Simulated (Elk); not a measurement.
Eigenvalues along a path: a virtual crystal with nuclear charges 40.20, 45.00

```
cell (Å)
  3.2550 0.0000 0.0000
  0.0000 3.2550 0.0000
  0.0000 0.0000 3.2550
atom  nuclear charge  fractional position
  1  40.20  0.5000 0.5000 0.5000
  2  45.00  0.0000 0.0000 0.0000
```

The cell is entry 1523941 of the Crystallography Open Database, unrelaxed.

Computed with Elk 11.2.3 (with local patches); functional LDA, scalar-relativistic. Settings: a Γ-centred 10×10×10 k mesh, Fermi–Dirac smearing of 0.054 eV, R·Kmax = 7.5, lmax = 8, sphere radii Z=40.20 2.53, Rh 2.53 bohr, no spin polarisation. Methods: all-electron APW+lo with Dirac cores.

This run: nuclear charge of Zr moved to 40.2.

Fractional nuclear charges stand for the mean of neighbouring elements (virtual-crystal approximation).

Elk's basis wasn't converged run by run.

Path points, in fractions of the reciprocal vectors: Γ (0.000, 0.000, 0.000), X (0.000, 0.500, 0.000), M (0.500, 0.500, 0.000), R (0.500, 0.500, 0.500). The distance column jumps between branches of the path. Levels in eV from the Fermi level; bands 9 to 20, counted from the lowest band of the run. The gap is zero.

```
# k(1/Å) point b9 b10 b11 b12 b13 b14 b15 b16 b17 b18 b19 b20
0.000 Γ -7.19 -5.20 -5.20 -2.48 -2.48 -2.48 0.90 0.90 3.95 3.95 3.95 8.06
0.193 - -6.99 -5.11 -5.05 -2.50 -2.50 -2.43 0.71 0.97 3.38 3.38 3.84 7.42
0.386 - -6.41 -4.85 -4.66 -2.53 -2.53 -2.30 0.20 1.12 2.34 2.34 3.57 6.12
0.579 - -5.56 -4.44 -4.16 -2.56 -2.56 -2.12 -0.50 1.05 1.40 1.40 3.22 5.10
0.772 - -4.64 -3.99 -3.79 -2.56 -2.56 -1.97 -1.18 0.53 0.76 0.76 2.90 4.88
0.965 X -4.11 -3.75 -3.73 -2.55 -2.55 -1.90 -1.50 0.14 0.53 0.53 2.79 4.97
1.158 - -4.16 -3.89 -3.67 -2.69 -2.43 -2.21 -1.08 -0.18 0.97 1.00 2.93 4.98
1.351 - -4.50 -4.31 -3.19 -3.02 -2.80 -1.79 -0.44 -0.24 1.54 1.87 3.23 4.96
1.544 - -4.91 -4.73 -3.39 -3.30 -2.38 -0.72 -0.54 0.66 1.74 2.83 3.56 4.81
1.737 - -5.22 -5.01 -3.66 -3.64 -1.49 -0.51 0.44 1.36 1.45 3.58 3.79 4.49
1.930 M -5.33 -5.10 -3.75 -3.75 -1.05 -0.37 1.10 1.10 1.56 3.88 3.88 4.30
2.158 - -5.20 -4.96 -3.67 -3.54 -1.58 -0.80 0.67 1.21 1.37 3.39 3.87 4.63
2.385 - -5.05 -4.57 -3.46 -2.97 -2.59 -1.87 0.29 0.82 1.20 2.39 3.84 5.51
2.613 - -5.33 -4.41 -3.63 -3.14 -2.59 -2.32 0.45 0.52 1.09 1.67 3.83 6.55
2.840 - -6.17 -4.71 -4.47 -2.81 -2.60 -2.13 0.49 0.98 1.62 1.96 3.86 7.41
3.068 - -6.91 -5.06 -5.01 -2.57 -2.51 -2.35 0.75 0.91 3.14 3.14 3.92 7.91
3.295 Γ -7.19 -5.20 -5.20 -2.48 -2.48 -2.48 0.90 0.90 3.95 3.95 3.95 8.06
3.534 - -6.88 -5.02 -5.02 -2.56 -2.56 -2.32 0.83 0.83 2.81 3.61 3.61 8.37
3.773 - -6.06 -4.52 -4.52 -2.80 -2.80 -2.17 0.77 0.77 1.38 2.85 2.85 8.98
4.012 - -4.95 -3.85 -3.85 -3.14 -3.14 -2.85 0.91 0.91 1.71 2.10 2.10 9.30
4.251 - -3.93 -3.59 -3.45 -3.45 -3.19 -3.19 0.67 0.67 2.11 2.11 3.39 9.01
4.489 - -4.08 -3.55 -3.55 -2.80 -2.74 -2.74 -0.06 -0.06 3.01 3.01 5.48 7.92
4.728 - -3.78 -3.48 -3.48 -2.49 -2.49 -2.37 -0.72 -0.72 4.00 4.00 6.31 7.63
4.967 R -3.41 -3.41 -3.41 -2.40 -2.40 -2.40 -0.99 -0.99 4.46 4.46 5.66 9.10
5.194 - -3.70 -3.60 -3.42 -2.68 -2.49 -2.06 -0.88 -0.66 3.87 4.23 6.26 8.12
5.422 - -4.07 -3.93 -3.43 -3.12 -2.67 -1.60 -0.67 -0.09 2.66 3.72 6.74 6.96
5.649 - -4.22 -4.11 -3.47 -3.38 -2.83 -1.53 -0.47 0.35 1.34 3.38 4.99 5.97
5.877 - -4.14 -4.10 -3.66 -3.19 -2.76 -1.86 -0.29 0.09 0.55 3.20 3.23 5.26
6.104 - -4.10 -3.89 -3.73 -2.85 -2.31 -2.30 -0.96 -0.13 0.55 1.54 2.96 5.00
6.332 X -4.11 -3.75 -3.73 -2.55 -2.55 -1.90 -1.50 0.14 0.53 0.53 2.79 4.97
7.697 R -3.41 -3.41 -3.41 -2.40 -2.40 -2.40 -0.99 -0.99 4.46 4.46 5.66 9.10
7.938 - -3.65 -3.57 -3.57 -3.15 -1.95 -1.95 -1.00 -0.66 3.67 4.43 6.32 8.19
8.179 - -4.26 -4.24 -3.72 -3.72 -1.03 -0.94 -0.94 -0.41 2.51 4.38 6.51 6.51
8.421 - -5.05 -4.85 -3.75 -3.75 -1.05 -0.36 0.30 0.30 1.79 4.32 4.82 4.82
8.662 M -5.33 -5.10 -3.75 -3.75 -1.05 -0.37 1.10 1.10 1.56 3.88 3.88 4.30
```

Time and hardware: the Elk run behind this (2 atoms in its input) took 36 s on one thread of Arm Neoverse N1. The command was `OMP_NUM_THREADS=1 elk`. The host was shared, so the time is rough.
